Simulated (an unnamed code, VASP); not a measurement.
**One calculation of CaF2, two programs**

```
CELL_PARAMETERS angstrom
3.74957 0.00000 0.00000
0.00000 3.74957 0.00000
0.00000 0.00000 3.02289
ATOMIC_POSITIONS crystal
Ca 0.00000 0.00000 0.50000
F 0.50000 0.00000 0.00000
F 0.00000 0.50000 0.00000
```

Change from the starting cell: strain = 0.0.

Alike in both runs: task single point; functional PBE; k mesh 7 × 7 × 9; occupations fermi-dirac, width 0.05 eV; no spin polarisation.

|  | VASP | unnamed code |
| --- | --- | --- |
| version | VASP 6.6.1 | unnamed code |
| potentials or method | VASP PAW PBE potentials, release 64 (Ca_sv, F) | unnamed-code PAW |
| plane-wave cutoff (eV) | 520 | 420 |
| valence electrons in the cell | 24 | 24 |

VASP gave:

| Item | Value |
| --- | --- |
| gap on the k mesh at the Fermi level (eV) | 5.20 |
| least direct gap on the mesh (eV) | 5.74 |
| pressure (GPa) | 0.0 |
| largest component of the traceless stress (GPa) | 0.04 |

Estimate the unnamed code's values.

gap on the k mesh at the Fermi level (eV): 5.21; least direct gap on the mesh (eV): 5.75; pressure (GPa): -0.2; largest component of the traceless stress (GPa): 0.09.

Caveats: an odd mesh through Γ misses points on the zone boundary, where band edges often lie (VASP); odd divisions of the mesh miss points on the zone boundary, where band edges often lie, so the gap on the mesh can be too wide (unnamed code); the pressure holds a Pulay correction of +0.6 GPa for the finite cutoff (unnamed code).

Time and hardware:

|  | VASP | unnamed code |
| --- | --- | --- |
| wall time | not given | 2.4 s |
| run on | 1 core | 2 threads |
| processor | AMD EPYC 7R43 (Zen 3) | AMD EPYC 7571 |
| launch command | `mpirun -np 1 vasp_std > vasp.out` | `dft run input.yaml --threads 2 --pin off --max-ram 5632MiB --backend cpu --events-out ev --progress --plain --runs-dir out` |

Each time is that of a single run on a shared host, so it is rough. A run may also have computed things that aren't shown. The unnamed code was a development build.
